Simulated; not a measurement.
Runs of the program on EuZn2P2. Symmetry: P-3m1, No. 164, trigonal system. The conventional cell has a = 4.064 Å, b = 4.064 Å, c = 6.911 Å, α = 90.00°, β = 90.00°, γ = 120.00°. Eu (site symmetry -3m) has 6 P at 3.00 Å as nearest neighbours. Zn (site symmetry 3m) has 4 P at 2.44 to 2.51 Å as nearest neighbours. P (site symmetry 3m) has 4 Zn at 2.44 to 2.51 Å as nearest neighbours. The cell is a database's computed one.

```tsv
task	level	cutoff (eV)	basis error allowed	pressure (GPa)	moment (μB)	largest force (eV/Å)
band structure	r2SCAN	234	0.002 eV/atom	(b)	7.00	0.02
single point	PBEsol	257	0.001 eV/atom	-3.1	6.99	0.13
band structure	LDA	235	0.002 eV/atom	-5.6	6.99	(a)
band structure	PBEsol	235	0.002 eV/atom	-3.1	6.99	0.13
```

Alike in all rows: potentials or basis all-electron LAPW, scalar-relativistic; spin collinear, ferromagnetic start; cell as given; k mesh 8 × 8 × 4; smearing fermi-dirac 0.05 eV.

Question: Fill in the values left out.

Answer: (a) 0.06; (b) -0.3.

Caveats: an open f shell can end in a state above the lowest; a cell with one magnetic atom can't hold antiferromagnetic order, which such compounds often take.

Not every run made on this cell is shown here.

Wall-clock times with 5 atoms in the input: PBEsol band structure, 42 s; LDA band structure, 44 s; PBEsol single point, 49 s; r2SCAN band structure, 58 s. They ran on 4 threads of Arm Neoverse V2 or Intel Xeon Platinum 8375C (Ice Lake). Each time covers all that its run computed. The hosts were shared, and the program was a development build.
